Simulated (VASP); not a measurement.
**TlBr: equation of state with PBE**

TlBr:

```
Tl Br
1.0
     0.00000    3.34204    3.34204
     3.34204    0.00000    3.34204
     3.34204    3.34204    0.00000
Tl Br
1 1
Direct
  0.00000 0.00000 0.00000
  0.50000 0.50000 0.50000
```

The cell comes from a database or a generator and needn't be the stable form of this composition.

| Item | Value |
| --- | --- |
| Program | VASP 6.6.1 |
| Task | equation of state |
| Functional | PBE |
| Potentials or basis | VASP PAW PBE potentials, release 64 (Tl_d, Br) |
| Cutoff | 520 eV |
| k mesh | 7 × 7 × 7 |
| Occupations | fermi-dirac, width 0.05 eV |
| Spin | no spin polarisation |
| Further INCAR settings | ALGO = Normal; EDIFF = 1e-07; NBANDS = 17 |

```json
{"Equilibrium volume": "38.87 Å³/atom", "Bulk modulus": "16.1 GPa", "Pressure derivative of the bulk modulus": "4.9"}
```

Energy against volume, from the lowest point:
```csv
volume (Å³/atom),energy (meV/atom)
35.088,22.66
35.835,14.00
36.582,7.64
37.328,3.33
38.075,0.85
38.821,0.00
39.568,0.60
```

All runs of the series together: 120 s on 1 thread of Intel(R) Xeon(R) 6975P-C (Granite Rapids), on a shared host.

The run has no spin-orbit coupling, so splittings on Tl are missing.
